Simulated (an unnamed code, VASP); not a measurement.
## GeSe in VASP and in the unnamed code

File INCAR:

```
PREC = Accurate ; ENCUT = 520
EDIFF = 1E-6 ; ISMEAR = 0
SIGMA = 0.014 ; LREAL = False
LASPH = True ; NELM = 80
ALGO = Normal ; ISIF = 2
LWAVE = False ; LCHARG = True
GGA = PE ; LELF = True
LVHAR = True ; NBANDS = 50
```

File KPOINTS:

```
Automatic mesh
0
Gamma
  3 7 6
```

POSCAR

```
GeSe
1.0
   10.7900000000      0.0000000000      0.0000000000
    0.0000000000      3.8200000000      0.0000000000
    0.0000000000      0.0000000000      4.3800000000
Se Ge
4 4
Direct
    0.1480000000      0.2500000000      0.5030000000
    0.6480000000      0.2500000000      0.9970000000
    0.3520000000      0.7500000000      0.0030000000
    0.8520000000      0.7500000000      0.4970000000
    0.8790000000      0.2500000000      0.1060000000
    0.3790000000      0.2500000000      0.3940000000
    0.6210000000      0.7500000000      0.6060000000
    0.1210000000      0.7500000000      0.8940000000
```

File input.yaml:

```yaml
crystal:
  lattice:
    - [10.79, 0.0, 0.0]
    - [0.0, 3.82, 0.0]
    - [0.0, 0.0, 4.38]
  atoms:
    - { symbol: Se, position: [0.148, 0.25, 0.503] }
    - { symbol: Se, position: [0.648, 0.25, 0.997] }
    - { symbol: Se, position: [0.352, 0.75, 0.003] }
    - { symbol: Se, position: [0.852, 0.75, 0.497] }
    - { symbol: Ge, position: [0.879, 0.25, 0.106] }
    - { symbol: Ge, position: [0.379, 0.25, 0.394] }
    - { symbol: Ge, position: [0.621, 0.75, 0.606] }
    - { symbol: Ge, position: [0.121, 0.75, 0.894] }
hamiltonian:
  xc: pbe
  pseudopotentials: { kind: paw }
kpoints:
  mp_grid: { grid: [3, 7, 6] }
scf:
  occupations: { method: gaussian, width: 0.014 }
output:
  forces: true
  stress: true
  eigenvalues: true
```

Alike in both runs: task single point; functional PBE; k mesh 3 × 7 × 6; occupations gaussian, width 0.014 eV; no spin polarisation.

```csv
,VASP,unnamed code
version,VASP 6.6.1,unnamed code
potentials or method,"VASP PAW PBE potentials, release 64 (Se, Ge_d)",unnamed-code PAW
plane-wave cutoff (eV),520,420
valence electrons in the cell,80,120
```

```csv
,VASP,unnamed code,unnamed code less VASP
gap on the k mesh at the Fermi level (eV),0.63,0.64,+0.008
least direct gap on the mesh (eV),0.73,0.74,+0.010
pressure (GPa),3.3,3.2,-0.07
largest component of the traceless stress (GPa),0.64,0.63,-0.013
rms of the force components (eV/Å),0.139,0.131,-0.0084
```

Atom by atom the forces differ by 0.011 eV/Å (rms over components). The two sets of potentials don't hold the same shells in valence.

Caveats: an odd mesh through Γ misses points on the zone boundary, where band edges often lie (VASP); odd divisions of the mesh miss points on the zone boundary, where band edges often lie, so the gap on the mesh can be too wide (unnamed code).

Time and hardware:

|  | VASP | unnamed code |
| --- | --- | --- |
| wall time | not given | 7 s |
| run on | 1 core | 4 threads |
| processor | Intel Xeon Platinum 8259CL (Skylake/Cascade Lake) | Intel Xeon at 2.7 GHz |
| launch command | `mpirun -np 1 vasp_std > vasp.out` | `dft run input.yaml --threads 4 --pin off --max-ram 11264MiB --backend cpu --events-out ev --progress --plain --runs-dir out` |

Each run was timed once on a host shared with other jobs, which can slow it. A run may also have computed things that aren't shown. The unnamed code was a development build. These times show the scale of the cost.
